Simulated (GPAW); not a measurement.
# InAg3 (Pm-3m) in GPAW: further runs

One crystal, InAg3, is run at these levels: LDA, PBEsol; tasks: equation of state, band structure.

All numbers are computed with GPAW 26.7.0; they aren't measurements. Logs are shortened: lines on timing, memory, paths and dates and some standing lists are left out, and cuts for length are marked. The log counts tension as positive stress, the text compression.

### Step 1. Starting point

It takes space group Pm-3m (No. 221, cubic). Conventional cell: a = 4.144 Å, b = 4.144 Å, c = 4.144 Å, α = 90.00°, β = 90.00°, γ = 90.00°. In (site symmetry m-3m) has 12 Ag at 2.93 Å as nearest neighbours. Around Ag (site symmetry 4/mmm) lie 4 In at 2.93 Å and 8 Ag at 2.93 Å.

### Step 2. Equation of state, LDA

run.py reads:

```python
from ase import Atoms
from ase.eos import EquationOfState
from ase.io import Trajectory
from ase.units import GPa
from gpaw import GPAW, PW

atoms = Atoms(['In', 'Ag', 'Ag', 'Ag'],
              cell=[[4.144, 0.0, 0.0],
                    [0.0, 4.144, 0.0],
                    [0.0, 0.0, 4.144]],
              scaled_positions=[[0.0, 0.0, 0.0],
                                [0.5, 0.5, 0.0],
                                [0.5, 0.0, 0.5],
                                [0.0, 0.5, 0.5]],
              pbc=True)

traj = Trajectory('eos.traj', 'w')
volumes, energies = [], []
for x in [0.94, 0.96, 0.98, 1.0, 1.02, 1.04, 1.06]:
    a = atoms.copy()
    a.set_cell(atoms.cell * x**(1 / 3), scale_atoms=True)
    calc = GPAW(mode=PW(600),
                xc='LDA',
                kpts={'size': (5, 5, 5), 'gamma': True},
                occupations={'name': 'fermi-dirac', 'width': 0.05},
                nbands=53,
                convergence={'density': 1e-05, 'energy': 1e-05},
                maxiter=150,
                txt=f'eos-{x:.2f}.txt')
    a.calc = calc
    energies.append(a.get_potential_energy(force_consistent=True))
    volumes.append(a.get_volume())
    p = -a.get_stress()[:3].mean() / GPa
    calc.write(f'eos-{x:.2f}.gpw')
    traj.write(a)
    print(f'{x:.2f} {volumes[-1]:10.4f} A^3 {energies[-1]:14.6f} eV {p:9.3f} GPa', flush=True)

v0, e0, B = EquationOfState(volumes, energies, eos='birchmurnaghan').fit()
print(f'V0 = {v0:.4f} A^3, E0 = {e0:.6f} eV, B0 = {B / GPa:.2f} GPa')
```

Potentials or basis: the program's PAW data sets (release 1.2.1) made for this functional, pw.

Command:

```
$ OMP_NUM_THREADS=1 python run.py
```

Output:

```text
__  _  _
 | _ |_)|_||  |
 |__||  | ||/\| - 26.7.0

Input parameters:
  mode=PW(ecut=600.0),
  convergence={'density': 1e-05, 'energy': 1e-05},
  kpts=MonkhorstPack(size=(5, 5, 5), gamma=True),
  maxiter=150,
  nbands=53,
  occupations=Occupations(name='fermi-dirac', width=0.05),
  xc=XC(name='LDA')

Diagonalizing LCAO Hamiltonian
Converting LCAO to pw mode
    .---------.
   /|         |
  / |         |
 *  |         |
 | Ag         |
 |  .-Ag------.
 | /    Ag   /
 |/         /
 In--------*

Atoms  # Å, Bohr magnetons
|   | symbol |        x |        y |        z |    initial magnetic moments |
|---|--------|----------|----------|----------|-----------------------------|
| 0 |     In | 0.000000 | 0.000000 | 0.000000 | ( 0.0000,  0.0000,  0.0000) |
| 1 |     Ag | 2.043997 | 2.043997 | 0.000000 | ( 0.0000,  0.0000,  0.0000) |
| 2 |     Ag | 2.043997 | 0.000000 | 2.043997 | ( 0.0000,  0.0000,  0.0000) |
| 3 |     Ag | 0.000000 | 2.043997 | 2.043997 | ( 0.0000,  0.0000,  0.0000) |

Unit cell  # Å
| periodic |        x |        y |        z |  lengths |    angles |
|----------|----------|----------|----------|----------|-----------|
|      yes | 4.087993 | 0.000000 | 0.000000 | 4.087993 | 90.000000 |
|      yes | 0.000000 | 4.087993 | 0.000000 | 4.087993 | 90.000000 |
|      yes | 0.000000 | 0.000000 | 4.087993 | 4.087993 | 90.000000 |

Number of symmetries: 48
Symmetry operations  # r_c * U_cc + t_c -> r_c
|    | kind |            matrix            |
|----|------|------------------------------|
|  0 |  E   |  1, 0, 0,  0, 1, 0,  0, 0, 1 |
|  1 |  σ   |  1, 0, 0,  0, 1, 0,  0, 0,-1 |
|  2 |  σ   |  1, 0, 0,  0, 0, 1,  0, 1, 0 |
|  3 |  C4  |  1, 0, 0,  0, 0, 1,  0,-1, 0 |
|  4 |  C4  |  1, 0, 0,  0, 0,-1,  0, 1, 0 |
|  5 |  σ   |  1, 0, 0,  0, 0,-1,  0,-1, 0 |
|  6 |  σ   |  1, 0, 0,  0,-1, 0,  0, 0, 1 |
|  7 |  C2  |  1, 0, 0,  0,-1, 0,  0, 0,-1 |
|  8 |  σ   |  0, 1, 0,  1, 0, 0,  0, 0, 1 |
|  9 |  C2  |  0, 1, 0,  1, 0, 0,  0, 0,-1 |
| 10 |  C3  |  0, 1, 0,  0, 0, 1,  1, 0, 0 |
| 11 |  S6  |  0, 1, 0,  0, 0, 1, -1, 0, 0 |
| 12 |  S6  |  0, 1, 0,  0, 0,-1,  1, 0, 0 |
| 13 |  C3  |  0, 1, 0,  0, 0,-1, -1, 0, 0 |
| 14 |  C4  |  0, 1, 0, -1, 0, 0,  0, 0, 1 |
| 15 |  S4  |  0, 1, 0, -1, 0, 0,  0, 0,-1 |
| 16 |  C3  |  0, 0, 1,  1, 0, 0,  0, 1, 0 |
| 17 |  S6  |  0, 0, 1,  1, 0, 0,  0,-1, 0 |
| 18 |  σ   |  0, 0, 1,  0, 1, 0,  1, 0, 0 |
| 19 |  C4  |  0, 0, 1,  0, 1, 0, -1, 0, 0 |
| 20 |  C2  |  0, 0, 1,  0,-1, 0,  1, 0, 0 |
| 21 |  S4  |  0, 0, 1,  0,-1, 0, -1, 0, 0 |
| 22 |  S6  |  0, 0, 1, -1, 0, 0,  0, 1, 0 |
| 23 |  C3  |  0, 0, 1, -1, 0, 0,  0,-1, 0 |
| 24 |  S6  |  0, 0,-1,  1, 0, 0,  0, 1, 0 |
| 25 |  C3  |  0, 0,-1,  1, 0, 0,  0,-1, 0 |
| 26 |  C4  |  0, 0,-1,  0, 1, 0,  1, 0, 0 |
| 27 |  σ   |  0, 0,-1,  0, 1, 0, -1, 0, 0 |
| 28 |  S4  |  0, 0,-1,  0,-1, 0,  1, 0, 0 |
| 29 |  C2  |  0, 0,-1,  0,-1, 0, -1, 0, 0 |
| 30 |  C3  |  0, 0,-1, -1, 0, 0,  0, 1, 0 |
| 31 |  S6  |  0, 0,-1, -1, 0, 0,  0,-1, 0 |
| 32 |  C4  |  0,-1, 0,  1, 0, 0,  0, 0, 1 |
| 33 |  S4  |  0,-1, 0,  1, 0, 0,  0, 0,-1 |
| 34 |  S6  |  0,-1, 0,  0, 0, 1,  1, 0, 0 |
| 35 |  C3  |  0,-1, 0,  0, 0, 1, -1, 0, 0 |
| 36 |  C3  |  0,-1, 0,  0, 0,-1,  1, 0, 0 |
| 37 |  S6  |  0,-1, 0,  0, 0,-1, -1, 0, 0 |
| 38 |  σ   |  0,-1, 0, -1, 0, 0,  0, 0, 1 |
| 39 |  C2  |  0,-1, 0, -1, 0, 0,  0, 0,-1 |
| 40 |  σ   | -1, 0, 0,  0, 1, 0,  0, 0, 1 |
| 41 |  C2  | -1, 0, 0,  0, 1, 0,  0, 0,-1 |
| 42 |  C2  | -1, 0, 0,  0, 0, 1,  0, 1, 0 |
| 43 |  S4  | -1, 0, 0,  0, 0, 1,  0,-1, 0 |
| 44 |  S4  | -1, 0, 0,  0, 0,-1,  0, 1, 0 |
| 45 |  C2  | -1, 0, 0,  0, 0,-1,  0,-1, 0 |
| 46 |  C2  | -1, 0, 0,  0,-1, 0,  0, 0, 1 |
| 47 |  i   | -1, 0, 0,  0,-1, 0,  0, 0,-1 |

BZ-sampling:
  Number of BZ points: 125
  Number of IBZ points: 10

  Monkhorst-Pack size: [5, 5, 5]
  Monkhorst-Pack shift: [0, 0, 0]

K-points  # in reciprocal-cell coordinates
|   |                                coordinates |     weight |
|---|--------------------------------------------|------------|
| 0 | (  0.00000000,   0.00000000,   0.00000000) | 0.00800000 |
| 1 | (  0.20000000,   0.00000000,   0.00000000) | 0.04800000 |
| 2 | (  0.20000000,   0.20000000,   0.00000000) | 0.09600000 |
| 3 | (  0.20000000,   0.20000000,   0.20000000) | 0.06400000 |
| 4 | (  0.40000000,   0.00000000,   0.00000000) | 0.04800000 |
| 5 | (  0.40000000,   0.20000000,   0.00000000) | 0.19200000 |
| 6 | (  0.40000000,   0.20000000,   0.20000000) | 0.19200000 |
| 7 | (  0.40000000,   0.40000000,   0.00000000) | 0.09600000 |
| 8 | (  0.40000000,   0.40000000,   0.20000000) | 0.19200000 |
| 9 | (  0.40000000,   0.40000000,   0.40000000) | 0.06400000 |

Plane wave coefficients: 2301
Cutoff: 600.0 eV

Spin-components: 1 (collinear spins)
Bands:           53
Projectors:      24
Spin-degeneracy: 2
Datatype:        complex128

Parallelization:
  kpt:    1
  domain: 1
  band:   1

Density:
  Valence electrons: 64.0
  Components: 1
  Grid points: [24 24 24]
  Charge: 0.0  # |e|

Potential:
  Grid points: [24 24 24]

species:
  In:
    name:    Indium
    Z:       49.0
    valence: 13
    core:    36
    charge:  0.0  # [|e|]
    compensation charges:
      type: gauss
      rc: 0.36  # [Å]
      lmax: 2
    cutoffs:
      filter: 2.09  # [Å]
      core: 2.48  # [Å]
    projectors
    | kind |    occ | energy [eV] | rcut [Å] |
    |------|--------|-------------|----------|
    |   5s |  2.000 |      -8.474 |    1.185 |
    |   5p |  1.000 |      -2.700 |    1.244 |
    |   4d | 10.000 |     -18.723 |    1.148 |
    |    s |        |      18.738 |    1.185 |
    |    p |        |      24.512 |    1.244 |
    |    d |        |       8.489 |    1.148 |

    Using partial waves for In as LCAO basis

  Ag:
    name:    Silver
    Z:       47.0
    valence: 17
    core:    30
    charge:  0.0  # [|e|]
    compensation charges:
      type: gauss
      rc: 0.40  # [Å]
      lmax: 2
    cutoffs:
      filter: 2.35  # [Å]
      core: 2.19  # [Å]
    projectors
    | kind |    occ | energy [eV] | rcut [Å] |
    |------|--------|-------------|----------|
    |   5s |  1.000 |      -4.708 |    1.286 |
    |   4p |  6.000 |     -58.678 |    1.328 |
    |   5p |  0.000 |      -0.844 |    1.328 |
    |   4d | 10.000 |      -7.664 |    1.180 |
    |    s |        |      22.503 |    1.286 |
    |    d |        |      19.547 |    1.180 |

    Using partial waves for Ag as LCAO basis

Reference energy: -593227.887182  # eV

eigensolver:
  PPCG
  Converge bands: occupied
  niter=2

density mixing:
  MSR1-Mixer
  Pratt-step length: 0.05
  Maximum mixing coefficient: 0.75
  Old densities: 10
  SVD Regularization: 0.005
  Good broyden scale: 1.0
  Trust region scale: 1.0
  Backstep threshold: 4.0
  History deletion threshold: 6.0
  Fourier metric: weight=20.0, sigma=0.015

occupation numbers:
  Fermi-Dirac:
    width: 0.0500  # eV

poisson solver:
  ecut: 4800.0  # eV

xc functional:
  name: None

convergence criteria:
- Maximum integral of absolute [dens]ity change: 1e-05 electrons / valence electron
- Maximum [total energy] change in last 3 cyles: 1e-05 eV / valence electron
- Maximum integral of absolute [eigenst]ate change: 4e-08 eV^2 / valence electron
maximum number of iterations: 150

SCF iterations
|iter     | |      energy | eigst |  dens |
|---------|-|-------------|-------|-------|
|iter:   1| |  -16.694519 | +0.16 |       |
|iter:   2| |  -16.528283 | -2.03 | -1.31 |
|iter:   3| |  -19.060877 | -1.48 | -1.32 |
|iter:   4| |  -15.680313 | -2.25 | -1.18 |
|iter:   5| |  -15.490595 | -2.99 | -1.79 |
|iter:   6| |  -15.489981 | -4.57 | -2.81 |
|iter:   7| |  -15.489986c| -5.82 | -3.62 |
|iter:   8| |  -15.489990c| -6.90 | -4.31 |
|iter:   9| |  -15.489990c| -7.91c| -4.65 |
|iter:  10| |  -15.489991c| -8.27c| -5.33c|

Converged in 10 steps
Energy contributions relative to reference atoms: (reference = -593227.887182)

Energy contributions:
  Kinetic:           5.422459
  Coulomb:          -6.009970
  Zero:              0.540551
  External:          0.000000
  Xc:              -15.437042
  Entropy:          -0.011975
  Spinorbit:         0.000000
  ----------------------------
  Free energy:     -15.495978
  Extrapolated:    -15.489991

dipole moment: (-26.741798, -26.741798, -26.741798)  # |e|*Ang

Fermi level: 9.386
Eigenvalues  # (at kpt = [0.000, 0.000, 0.000])
| band index |      eig [eV] | occ [0-2] |
|------------|---------------|-----------|
|          0 |       -46.698 |     2.000 |
|        ... |               |           |
|         25 |         5.334 |     2.000 |
|         26 |         5.682 |     2.000 |
|         27 |         6.014 |     2.000 |
|         28 |         6.014 |     2.000 |
|         29 |         6.014 |     2.000 |
|         30 |         8.856 |     2.000 |
[... 8 lines left out ...]
|         39 |        18.706 |     0.000 |
|         40 |        18.706 |     0.000 |
|        ... |               |           |
|         52 |        32.559 |     0.000 |

No gap
No difference between direct/indirect transitions

Stress tensor  # eV/Ang^3
|        x |        y |        z |
|----------|----------|----------|
| 0.002502 | 0.000000 | 0.000000 |
| 0.000000 | 0.002502 | 0.000000 |
| 0.000000 | 0.000000 | 0.002502 |

# Writing to eos-0.96.gpw (mode='')
```

Wall time 2.3 min (1 thread of Arm Neoverse V2, shared host); peak memory 0.33 GiB.

Results:

| Quantity | Value |
| --- | --- |
| Equilibrium volume | 17.03 Å³/atom |
| Bulk modulus | 123 GPa |
| Pressure derivative of the bulk modulus | 5.7 |

Energy against volume, from the lowest point:
| volume (Å³/atom) | energy (meV/atom) |
| --- | --- |
| 16.723 | 2.14 |
| 17.079 | 0.00 |
| 17.435 | 3.48 |
| 17.791 | 11.83 |
| 18.147 | 24.43 |
| 18.503 | 40.68 |
| 18.858 | 60.09 |

### Step 3. Band structure, PBEsol

run.py reads:

```python
from ase import Atoms
from ase.dft.bandgap import bandgap
from ase.io import write
from ase.units import GPa
from gpaw import GPAW, PW, setup_paths

setup_paths.insert(0, '.')

atoms = Atoms(['In', 'Ag', 'Ag', 'Ag'],
              cell=[[4.144, 0.0, 0.0],
                    [0.0, 4.144, 0.0],
                    [0.0, 0.0, 4.144]],
              scaled_positions=[[0.0, 0.0, 0.0],
                                [0.5, 0.5, 0.0],
                                [0.5, 0.0, 0.5],
                                [0.0, 0.5, 0.5]],
              pbc=True)

calc = GPAW(mode=PW(600),
            xc='PBEsol',
            kpts={'size': (7, 7, 7), 'gamma': True},
            occupations={'name': 'fermi-dirac', 'width': 0.05},
            nbands=53,
            convergence={'density': 1e-05, 'energy': 1e-05},
            maxiter=150,
            txt='gpaw.txt')
atoms.calc = calc
energy = atoms.get_potential_energy()
forces = atoms.get_forces()
stress = atoms.get_stress()
calc.write('gs.gpw')
write('result.traj', atoms)
print(f'Energy: {energy:.6f} eV')
print('Forces (eV/A):')
print(forces.round(4))
print('Stress (GPa):', (stress / GPa).round(3))
print('Fermi level:', round(calc.get_fermi_level(), 4), 'eV')
print(f'Gap: {bandgap(calc)[0]:.4f} eV, direct: {bandgap(calc, direct=True)[0]:.4f} eV')

path = atoms.cell.bandpath('GXMGRX,MR', npoints=60, eps=1e-4)
bs_calc = calc.fixed_density(kpts=path, symmetry='off', nbands=74,
                             convergence={'bands': 'CBM+6.0', 'eigenstates': 1e-6}, txt='bands.txt')
bs = bs_calc.band_structure()
bs.write('bs.json')
print(f'Gap on the path: {bandgap(bs_calc)[0]:.4f} eV')
```

Potentials or basis: PAW data sets generated in the run's folder for this functional, pw.

Command:

```
$ gpaw-setup -f PBEsol Ag In
$ OMP_NUM_THREADS=1 python run.py
```

It took 2.2 min on 1 thread of Arm Neoverse V2, shared host; peak memory 0.45 GiB.

The run converged. Its results:

| Property | Result |
| --- | --- |
| Free energy | -13.8565 eV |
| Pressure | -0.6 GPa |
| Band gap along the path | none (metal or under the smearing width) |

Levels at the corners of the path, in eV from the Fermi level:
```csv
point,band 31,band 32,band 33,band 34,band 35,band 36
Γ,-0.28,-0.28,-0.28,3.12,4.83,4.83
X,-3.20,3.28,3.28,3.43,4.33,4.33
M,-2.54,-1.65,-1.65,5.62,5.63,7.04
Γ,-0.28,-0.28,-0.28,3.12,4.83,4.83
R,-2.38,-2.38,-0.86,-0.32,2.02,2.02
X,-3.20,3.28,3.28,3.43,4.33,4.33
M,-2.54,-1.65,-1.65,5.62,5.63,7.04
R,-2.38,-2.38,-0.86,-0.32,2.02,2.02
```

Caveat: spin-orbit coupling is left out, which moves the levels of the heavy elements.

(Continued in part 2 of 2.)
